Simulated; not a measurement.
The system is ScB2.

```
Sc B
1.0
     3.15000    0.00000    0.00000
    -1.57500    2.72798    0.00000
     0.00000    0.00000    3.52000
Sc B
1 2
Direct
  0.00000 0.00000 0.00000
  0.66667 0.33333 0.50000
  0.33333 0.66667 0.50000
```

Base run:

* Program: an electronic-structure code
* Functional: PBEsol
* Potentials or basis: built-in PAW
* Cutoff: 420 eV (not typed: the program's choice for these potentials)
* k mesh: 10 × 10 × 8
* Occupations: gaussian, width 0.05 eV
* Spin: no spin polarisation

Its results: band gap on the k mesh none (metal or under the smearing width); pressure -4.9 GPa.

**Question.** The run is repeated on the same cell with these changes: functional from PBEsol to PBE. What comes out?

**Answer.** Band gap on the k mesh none (metal or under the smearing width); pressure -0.8 GPa.

PBE binds less tightly than PBEsol, so the same cell stands under more pressure.

Caveats: the PAW data sets come from PBE, with cores solved anew for the run's functional, which leaves a small shift of forces and pressure (some runs).

Wall time of the runs with 3 atoms in the input: PBE single point, 1.5 s; PBEsol single point, 1.6 s. They ran on one thread of Intel Xeon at 2.3 GHz. This isn't a like-for-like benchmark. The hosts were shared with other jobs. The program was a development build.
